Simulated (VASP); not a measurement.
In2Bi (w03): single point with PBEsol

Crystal: In2Bi (w03).

```
CELL_PARAMETERS angstrom
5.47600 0.00000 0.00000
-2.73800 4.74236 0.00000
0.00000 0.00000 6.54000
ATOMIC_POSITIONS crystal
In 0.00000 0.00000 0.00000
In 0.00000 0.00000 0.50000
In 0.33333 0.66667 0.75000
In 0.66667 0.33333 0.25000
Bi 0.33333 0.66667 0.25000
Bi 0.66667 0.33333 0.75000
```

* Program: VASP 6.6.1
* Task: single point
* Functional: PBEsol
* Potentials or basis: VASP PAW PBE potentials, release 64 (In_d, Bi_d)
* Cutoff: 520 eV
* k mesh: 6 × 6 × 4
* Occupations: gaussian, width 0.1 eV
* Spin: no spin polarisation

The pressure is -0.6 GPa and the band gap on the k mesh is none (metal or under the smearing width).

Stress tensor (GPa, compression positive):
```
-0.76  0.00  0.00
 0.00 -0.76  0.00
 0.00  0.00 -0.15
```

Levels at points of the mesh, in eV from the Fermi level:
| k point | band 38 | band 39 | band 40 | band 41 | band 42 | band 43 | band 44 | band 45 |
| --- | --- | --- | --- | --- | --- | --- | --- | --- |
| (0.00, 0.00, 0.00) | -1.80 | -1.63 | -1.63 | -0.44 | 0.04 | 0.04 | 0.15 | 0.43 |
| (0.50, 0.00, 0.00) | -3.45 | -1.64 | -1.22 | -1.10 | 1.62 | 1.66 | 2.15 | 3.51 |
| (0.00, 0.00, 0.50) | -1.65 | -1.65 | -1.65 | -0.58 | -0.58 | -0.11 | -0.11 | -0.11 |
| (0.50, 0.00, 0.50) | -2.91 | -0.06 | -0.06 | 0.90 | 0.90 | 2.52 | 2.52 | 3.01 |

Wall time 3.9 min on 1 thread of Intel(R) Xeon(R) Platinum 8259CL CPU @ 2.50GHz (Skylake/Cascade Lake), with other jobs on the host, peak memory 0.35 GiB.

Caveat: the PAW data sets were made with another functional, which shifts forces and pressure a little; spin-orbit coupling is left out, which moves the levels of the heavy elements.
